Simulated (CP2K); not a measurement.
CaF2 (Fluorite):

```
CELL_PARAMETERS angstrom
3.86222 0.00000 0.00000
1.93111 3.34478 0.00000
1.93111 1.11493 3.15349
ATOMIC_POSITIONS crystal
Ca 0.00000 0.00000 0.00000
F 0.75000 0.75000 0.75000
F 0.25000 0.25000 0.25000
```

```yaml
Program: CP2K 2026.2
Task: single point
Functional: PBE
Potentials_or_basis: POTENTIAL_UZH Ca GTH-PBE-q10, F GTH-PBE-q7; TZVP-MOLOPT-PBE-GTH basis
Density_cutoff: 10204 eV
k_mesh: 8 × 8 × 8
Occupations: fermi-dirac, width 0.05 eV
Spin: no spin polarisation
```

On this cell: pressure 3.1 GPa; largest force zero by symmetry; band gap on the k mesh 7.25 eV, indirect (least direct gap 7.52 eV).

The same run follows on a disturbed copy (atoms moved at random, drawn with an rms of 0.05 Å):

```
CELL_PARAMETERS angstrom
3.86222 0.00000 0.00000
1.93111 3.34478 0.00000
1.93111 1.11493 3.15349
ATOMIC_POSITIONS crystal
Ca 0.01836 0.99261 0.98939
F 0.74299 0.75433 0.75807
F 0.25247 0.23975 0.24184
```

Task: What does the disturbed cell give?

Result: The energy moves by +9.6 meV/atom; pressure 3.4 GPa; largest force 0.460 eV/Å; band gap on the k mesh 7.23 eV, indirect (least direct gap 7.49 eV).

Forces on the atoms (eV/Å):
```
Ca  -0.293  0.130  0.150
F    0.068 -0.368 -0.268
F    0.198  0.189  0.132
```

Stress tensor (GPa, compression positive):
```
4.44 0.07 0.07
0.07 3.12 0.59
0.07 0.59 2.68
```

The forces don't sum to zero, so they hold noise of the program's grid.

Caveats: the basis of atomic orbitals isn't converged, which shifts pressures, moduli and gaps.

A k mesh can miss the band edges.

Time and hardware: of two timed runs behind this (PBE single point; inputs of 3 atoms), the shorter needed 39 s of wall time and the longer 49 s, on one thread of Arm Neoverse V1. Launch command: `OMP_NUM_THREADS=1 cp2k.psmp -i caf2_scf.inp -o caf2_scf.out`. The hosts were shared with other jobs, which can slow a run.
